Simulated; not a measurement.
The system is ZrO2.

```xyz
6
Lattice="3.5961 0.0000 0.0000 0.0000 3.5961 0.0000 0.0000 0.0000 5.1770" Properties=species:S:1:pos:R:3 pbc="T T T"
Zr    1.7980    1.7980    2.5885
Zr    0.0000    0.0000    0.0000
O     1.7980    0.0000    4.1261
O     1.7980    0.0000    1.5376
O     0.0000    1.7980    3.6394
O     0.0000    1.7980    1.0509
```

```yaml
Program: an electronic-structure code
Task: relaxation of cell and atoms
Functional: BLYP
Potentials_or_basis: built-in PAW
Cutoff: "420 eV (not typed: the program's choice for these potentials)"
k_mesh: 7 × 7 × 5
Occupations: fermi-dirac, width 0.05 eV
Spin: no spin polarisation
```

At the start: volume 11.16 Å³/atom.

Question: How do energy, volume and symmetry change on relaxing?

Answer: It ends after 10 steps and the volume is 11.98 Å³/atom (+7.3 %); space group P4_2/nmc (No. 137, to 0.05 Å).

Step by step:
```
step  energy change (eV)  largest force (eV/Å)  volume (Å³)
   1              0.0000                0.0035        66.95
   2             -0.1093                0.2399        71.47
   3             -0.1218                0.1261        71.01
   4             -0.1316                0.0930        70.80
   5             -0.1371                0.0112        71.36
   6             -0.1368                0.0003        71.45
   7             -0.1727                0.0015        71.45
   8             -0.1718                0.0014        71.83
   9             -0.1716                0.0000        71.87
  10             -0.1741                0.0002        71.87
```

Final structure:
```xyz
6
Lattice="3.6555 0.0000 0.0000 0.0000 3.6555 0.0000 0.0000 0.0000 5.3783" Properties=species:S:1:pos:R:3 pbc="T T T"
Zr    1.8277    1.8277    2.6891
Zr    0.0000    0.0000    0.0000
O     1.8277    0.0000    4.3748
O     1.8277    0.0000    1.6857
O     0.0000    1.8277    3.6926
O     0.0000    1.8277    1.0035
```

Caveat: the plane-wave basis is chosen anew once the cell has moved, so the energies of steps on either side of that aren't comparable; the pressure holds a Pulay correction of +0.8 GPa for the finite cutoff; the PAW data sets come from PBE, with cores solved anew for the run's functional, which leaves a small shift of forces and pressure.

The BLYP cell relaxation behind this (6 atoms in its input) took 9 s on 2 threads of Intel Xeon 6975P-C (Granite Rapids), with a peak memory of 0.43 GiB. Launch command: `dft run input.yaml --threads 2 --pin off --max-ram 5632MiB --backend cpu --events-out ev --progress --plain --runs-dir out`. The host was shared, so the time is rough. The program was a development build.
